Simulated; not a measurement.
# Equation of state of HgF from a dense series

```yaml
crystal:
  lattice:
    - [-1.83000, 1.83000, 5.45000]
    - [1.83000, -1.83000, 5.45000]
    - [1.83000, 1.83000, -5.45000]
  atoms:
    - { symbol: Hg, position: [0.11100, 0.11100, 0.00000] }
    - { symbol: Hg, position: [0.88900, 0.88900, 0.00000] }
    - { symbol: F, position: [0.32300, 0.32300, 0.00000] }
    - { symbol: F, position: [0.67700, 0.67700, 0.00000] }
```

Atoms are numbered in the order listed.

Conventional cell: a = 3.660 Å, b = 3.660 Å, c = 10.900 Å, α = 90.00°, β = 90.00°, γ = 90.00°. Hg (atom 1) has 1 F at 2.31 Å and 1 Hg at 2.42 Å as nearest neighbours. F (atom 3) has 1 Hg at 2.31 Å as nearest neighbours.

The cell comes from COD entry 9008977, which wasn't checked; take it as a given geometry.

Spin–orbit coupling is left out, though it moves levels of the heavy atoms by tenths of an eV or more.

Method: DFT, PBEsol, all-electron LAPW, scalar-relativistic.

Numerical set-up: a Γ-centred 10×10×10 k mesh, Fermi–Dirac smearing of 0.02 eV, basis error target 1 meV/atom, no spin polarisation.

The cell is scaled evenly. Fractional coordinates are held (clamped ions).

| V (Å³/atom) | P (GPa) |
| --- | --- |
| 17.156 | 4.55 |
| 17.521 | 2.64 |
| 17.886 | 0.96 |
| 18.069 | 0.19 |
| 18.252 | -0.52 |
| 18.434 | -1.20 |
| 18.617 | -1.83 |
| 18.982 | -2.98 |

Problem. Fit a third-order Birch–Murnaghan curve to the pressures.

Solution. P = (3B0/2)(y^(7/2) − y^(5/2))[1 + (3/4)(B0′ − 4)(y − 1)] with y = (V0/V)^(2/3) fits within 0.01 GPa for V0 = 18.117 Å³/atom, B0 = 72.3 GPa and B0′ = 5.28.

Problem. Predict the pressure at the withheld volume, 19.347 Å³/atom.

Solution. There y = 0.9572, so the fit gives -3.99 GPa; the run gave -4.00 GPa.

Run times: 9 timed runs behind this (inputs of 4 atoms) took 3.3 to 5.8 min of wall time each (median 3.8 min), on one thread of Arm Neoverse V2. Launch command: `dft run input.yaml --threads 1 --pin off --max-ram 4096MiB --backend cpu --events-out ev --progress --plain --runs-dir out`. The hosts were shared with other jobs. The program was a development build.
